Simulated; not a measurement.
**YbSn2Pd with hamiltonian.hubbard changed**

All numbers are calculated (PBE, no spin polarisation, no spin-orbit coupling; PAW set soft_2, 420 eV, k-mesh 8×8×4), not measured. These are the settings of the reference run.

Cell:

```
CELL_PARAMETERS angstrom
2.23191 -5.62875 0.00000
2.23191 5.62875 0.00000
0.00000 0.00000 7.42762
ATOMIC_POSITIONS crystal
Yb 0.57188 0.42812 0.75000
Yb 0.42812 0.57188 0.25000
Sn 0.86133 0.13867 0.54185
Sn 0.13867 0.86133 0.04185
Sn 0.13867 0.86133 0.45815
Sn 0.86133 0.13867 0.95815
Pd 0.30141 0.69859 0.75000
Pd 0.69859 0.30141 0.25000
```

The reference run of this cell is solved again as a single point with these keys changed:

| key | reference run | changed run |
| --- | --- | --- |
| hamiltonian.hubbard | not typed | {sites: [{species: Yb, l: f, u_eff: 5.0}], double_counting: amf} |

Task: How does the changed run end?

Result: 

| quantity | reference run | changed run |
| --- | --- | --- |
| pressure (GPa) | 0.0 | 0.0 |
| largest force (eV/Å) | 0.00 | 0.00 |
| gap on the mesh (eV) | 0.00 | 0.00 |

The Hamiltonian isn't the same, so energies aren't compared. It took 17 iterations.

Caveats: the reference run: 4f shell without a U, which puts 4f levels too near the Fermi level; a single point, atoms not relaxed again; a change of U can also leave the f or d shell in another state.

Of two timed runs behind this (inputs of 8 atoms), the shorter needed 18 s of wall time and the longer 76 s, on 8 threads of Arm Neoverse V1. Of these: PBE cell relaxation, 76 s. Launch command: `dft run input.yaml --threads 8 --pin off --max-ram 14336MiB --backend cpu --events-out ev --progress --plain --runs-dir out`. The hosts were shared with other jobs. The program was a development build.
